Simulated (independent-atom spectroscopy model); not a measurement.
KLaTiO₄: electron mean free paths

Material: KLaTiO₄, density 4.844 g/cm³ (from a cell in the Crystallography Open Database). Calculated: TPP-2M for λ, Dirac partial waves of free atoms for elastic scattering, and the effective attenuation length L = λ(1 − 0.738 ω), ω being the single-scattering albedo. The TPP-2M gap parameter is set to 0, which shortens the paths if the solid is an insulator. Both formulas are extrapolated above 2 keV.

Input settings:

```yaml
task: "transport"
elements: ["K", "La", "Ti", "O"]
counts: [1, 1, 1, 4]
density: 4.844   # g/cm^3
electron_energy: [166.0, 200.0, 300.0, 1200.0, 2000.0, 2980.0, 3000.0, 8000.0]   # eV
valence_electrons: 38
tpp_gap_parameter: 0.0   # eV
```

TPP-2M valence count per formula unit: 38; free-electron plasmon energy 22.9 eV.

| energy (eV) | inelastic λ (nm) | elastic (nm) | transport (nm) | albedo | attenuation length (nm) |
| --- | --- | --- | --- | --- | --- |
| 166 | 0.611 | 0.351 | 1.06 | 0.366 | 0.446 |
| 200 | 0.671 | 0.390 | 1.23 | 0.353 | 0.496 |
| 300 | 0.847 | 0.487 | 1.82 | 0.318 | 0.648 |
| 1200 | 2.26 | 1.09 | 9.47 | 0.193 | 1.94 |
| 2000 | 3.38 | 1.51 | 19.0 | 0.151 | 3.00 |
| 2980 | 4.66 | 1.97 | 33.7 | 0.121 | 4.25 |
| 3000 | 4.69 | 1.98 | 34.1 | 0.121 | 4.27 |
| 8000 | 10.6 | 4.00 | 152 | 0.065 | 10.1 |
